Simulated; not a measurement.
Compressing YHg: a fit and a missing row

YHg, Pm-3m, a = 3.727 Å. The structure is a COD entry; whether it is the stable form wasn't checked. The program: PBE, PAW, 420 eV, Γ-centred 12×12×12 mesh on 2 atoms, Gaussian smearing 0.10 eV; no spin polarisation. Symmetry fixes shape and atoms, so the cell is only scaled; pressure is positive in compression.

| V (Å³/atom) | P (GPa) |
| --- | --- |
| 22.786 | ? |
| 23.563 | 7.62 |
| 24.340 | 4.65 |
| 25.117 | 2.13 |
| 25.894 | -0.01 |
| 26.670 | -1.81 |
| 27.447 | -3.34 |
| 28.483 | -5.01 |

Task: Take V0 = 25.894 Å³/atom, count pressures from its P0 = -0.01 GPa, fit the third-order Birch–Murnaghan form to the other rows, and predict the missing pressure.

Result: With the Eulerian strain f = ½[(V0/V)^(2/3) − 1] and y = (P − P0)/[3f(1 + 2f)^(5/2)], the form is the line y = B0 + 1.5 B0 (B0′ − 4) f. Rows (f, y): 0.03245, 67.0; 0.02106, 66.5; 0.01026, 66.1; -0.00975, 64.6; -0.01904, 64.2; -0.03078, 63.5. Means f = 0.0007000, y = 65.317; Σ(Δf)² = 0.003004, ΣΔfΔy = 0.1717; the slope is their ratio. y = 65.28 + 57.18 f GPa, so B0 = 65.3 GPa and B0′ = 4 + 2 × (57.18)/(3 × 65.28) = 4.58. At V = 22.786, f = 0.04449, y = 67.82 and P = 11.19 GPa. The run gave 11.11 GPa, so the fit is 0.08 GPa too high, a small miss on the scale of the series.

Spin–orbit coupling is left out, which can shift energies with elements as heavy as these.

Wall times with 2 atoms in the input, where recorded: PBE single point (7 runs), 3.2 to 4.4 s each on one thread (processor not recorded); PBE cell relaxation, 12 s on one thread of Intel Xeon 6975P-C (Granite Rapids). The times give a sense of scale, and aren't a controlled comparison. Some hosts were shared, so the times are rough. The program was a development build.
